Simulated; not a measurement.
**Li: the effect of target pressure**

Crystal: Li.

```
Li
1.0
    -1.75465    1.75465    1.75465
     1.75465   -1.75465    1.75465
     1.75465    1.75465   -1.75465
Li
1
Direct
  0.00000 0.00000 0.00000
```

Alike in all runs:

- Program: an electronic-structure code
- Task: relaxation of cell and atoms
- Functional: r2SCAN
- Potentials or basis: built-in PAW
- Cutoff: 500 eV (not typed: the program's choice for these potentials)
- k mesh: 11 × 11 × 11
- Occupations: fermi-dirac, width 0.05 eV
- Spin: no spin polarisation

Each run relaxes the cell or the atoms first.

| target pressure | relaxed volume (Å³/atom) |
| --- | --- |
| 0 GPa | 20.98 |
| 2 GPa | 18.56 |
| 5 GPa | 16.33 |
| 10 GPa | ? |
| 20 GPa | 11.76 |
| 30 GPa | 10.39 |

What does the run with target pressure 10 GPa give?

Relaxed volume 14.15 Å³/atom.

Worked out: In Murnaghan's law V^(-B') rises as a straight line in P. The other rows fit best with B' = 2.8, V0 = 21.02 Å³/atom and B0 = 14 GPa, which gives 14.10 Å³/atom at 10 GPa, against the run's 14.15.

Caveats: the plane-wave basis is chosen anew once the cell has moved, so the energies of steps on either side of that aren't comparable; the PAW data sets were made with another functional, which shifts forces and pressure a little; the volume moved by over 15 % (some runs).

Runs at the PBE level aren't shown here.

Timing: 6 timed runs behind this (r2SCAN cell relaxation) took 3 to 5.8 s of wall time each (median 4.8 s), on 2 threads of Arm Neoverse V1. Launch command: `dft run input.yaml --threads 2 --pin off --max-ram 5632MiB --backend cpu --events-out ev --progress --plain --runs-dir out`. The hosts were shared, and the program was a development build.
